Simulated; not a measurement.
**Structure relaxation of Na2CO3**

Level of theory: DFT PBE, scalar-relativistic, plane waves, PAW. Cutoff 420 eV, Γ-centred k mesh, Gaussian smearing, no spin polarisation in the final step.

The start is a database structure of Na2CO3, space group P6_3/mmc (No. 194).

```yaml
crystal:
  lattice:
    - [5.21057, 0.00000, 0.00000]
    - [-2.60528, 4.51249, 0.00000]
    - [0.00000, 0.00000, 6.07266]
  atoms:
    - { symbol: Na, position: [0.33333, 0.66667, 0.25000] }
    - { symbol: Na, position: [0.66667, 0.33333, 0.75000] }
    - { symbol: Na, position: [0.00000, 0.00000, 0.50000] }
    - { symbol: Na, position: [0.00000, 0.00000, 0.00000] }
    - { symbol: C, position: [0.66667, 0.33333, 0.25000] }
    - { symbol: C, position: [0.33333, 0.66667, 0.75000] }
    - { symbol: O, position: [0.80963, 0.61926, 0.25000] }
    - { symbol: O, position: [0.19037, 0.38074, 0.75000] }
    - { symbol: O, position: [0.19037, 0.80963, 0.75000] }
    - { symbol: O, position: [0.38074, 0.19037, 0.25000] }
    - { symbol: O, position: [0.80963, 0.19037, 0.25000] }
    - { symbol: O, position: [0.61926, 0.80963, 0.75000] }
```

Steps on the 6×6×4 mesh (12 atoms). 6 of 10 steps are shown, and the free energy counts from the last. Trial steps that were taken back and renewals of the plane-wave basis can be among the rows.

| step | ΔF (meV/atom) | V (Å³/atom) | P (GPa) | largest force component (eV/Å) |
| --- | --- | --- | --- | --- |
| 1 | 8.1 | 11.90 | 3.52 | 0.098 |
| 2 | 4.0 | 12.27 | 1.38 | 0.004 |
| 3 | 3.7 | 12.57 | 0.05 | 0.013 |
| 5 | 0.4 | 12.59 | 0.42 | 0.004 |
| 8 | 0.0 | 12.74 | 0.04 | 0.001 |
| 10 | 0.0 | 12.76 | 0.00 | 0.001 |

A final relaxation ran on a 6×6×4 mesh. The relaxed crystal, P6_3/mmc (No. 194):

Space group P6_3/mmc (No. 194). a = 5.276 Å, b = 5.276 Å, c = 6.352 Å, α = 90.00°, β = 90.00°, γ = 120.00°
| atom | site | symmetry | x | y | z |
| --- | --- | --- | --- | --- | --- |
| Na | 2c | -6m2 | 0.3333 | 0.6667 | 0.2500 |
| Na | 2a | -3m. | 0.0000 | 0.0000 | 0.5000 |
| C | 2d | -6m2 | 0.6667 | 0.3333 | 0.2500 |
| O | 6h | mm2 | 0.8085 | 0.6171 | 0.2500 |

- Volume per atom: 12.76 Å³
- Density: 2.30 g/cm³
- Energy over the elements: -1.716 eV/atom
- Gap on the 6×6×4 mesh: 3.19 eV

The zero of energy is the elements' standard structures at the same level (O₂ as a molecule); no fitted shifts are applied.

The final run used a 6×6×4 mesh on its 12-atom cell and 0.02 eV smearing.

A structure relaxed within its symmetry needn't be a true minimum.

Cost: 3 runs of about 2.5 core-minutes in all, on Arm Neoverse V1 (shared hosts).